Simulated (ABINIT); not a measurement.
CuPd (Skaergaardite) in ABINIT: convergence with k mesh

Input of the first run (k mesh 2 × 2 × 2); the others differ in this setting and in those tied to it:

The input run.abi:

```
# Pseudopotentials
pp_dirpath "./"
pseudos "Pd_ONCV_PBE-1.2.upf, Cu_ONCV_PBE-1.2.upf"

# Structure
acell 5.6465016604 5.6465016604 5.6465016604
rprim
     1.0000000000     0.0000000000     0.0000000000
     0.0000000000     1.0000000000     0.0000000000
     0.0000000000     0.0000000000     1.0000000000
ntypat 2
znucl 46 29
natom 2
typat 1 2
xred
     0.5000000000     0.5000000000     0.5000000000
     0.0000000000     0.0000000000     0.0000000000

# Plane-wave basis
ecut 40.0

# k points
kptopt 1
ngkpt 2 2 2
nshiftk 1
shiftk 0.0 0.0 0.0

# Exchange and correlation
ixc 11

# Bands and occupations
nband 23
occopt 4
tsmear 0.1 eV

# SCF cycle
nstep 100
tolvrs 1.0e-10

# Output
iomode 3
prtwf 0
prtden 0
prteig 0
prtebands 0
```

Potentials or basis: SG15 NC PBE v1.2.

Command:

```sh
$ abinit run.abi > log 2>&1
```

Hardware: 1 thread of Arm Neoverse V2 (shared host).

Question: The values tried are 2 × 2 × 2, 3 × 3 × 3, 4 × 4 × 4, 5 × 5 × 5, 7 × 7 × 7, 8 × 8 × 8, 9 × 9 × 9, 11 × 11 × 11, 14 × 14 × 14, loosest first. From which on does the energy stay within 1 meV/atom of the tightest run that finished?

Answer: From 11 × 11 × 11 on.

| k mesh | energy less the tightest run (meV/atom) | pressure (GPa) | SCF cycles | CPU time (s) | peak memory (GiB) |
| --- | --- | --- | --- | --- | --- |
| 2 × 2 × 2 | 1128.23 | 30.29 | 25 | 7.3 | 0.06 |
| 3 × 3 × 3 | -101.54 | 1.99 | 11 | 5.8 | 0.06 |
| 4 × 4 × 4 | 69.77 | 6.39 | 14 | 15 | 0.07 |
| 5 × 5 × 5 | 6.85 | 3.64 | 11 | 14 | 0.07 |
| 7 × 7 × 7 | 5.77 | 4.42 | 13 | 33 | 0.07 |
| 8 × 8 × 8 | -1.31 | 4.26 | 13 | 55 | 0.08 |
| 9 × 9 × 9 | 5.05 | 4.34 | 12 | 54 | 0.09 |
| 11 × 11 × 11 | 0.63 | 4.41 | 11 | 78 | 0.1 |
| 14 × 14 × 14 | 0.00 | 4.29 | 12 | 180 | 0.15 |

Not settled before the last step: the pressure (to 0.1 GPa). Meshes of other sizes hit other points, so gaps and Fermi surfaces needn't settle smoothly. The tightest run that finished is the yardstick and may itself not be fully converged.
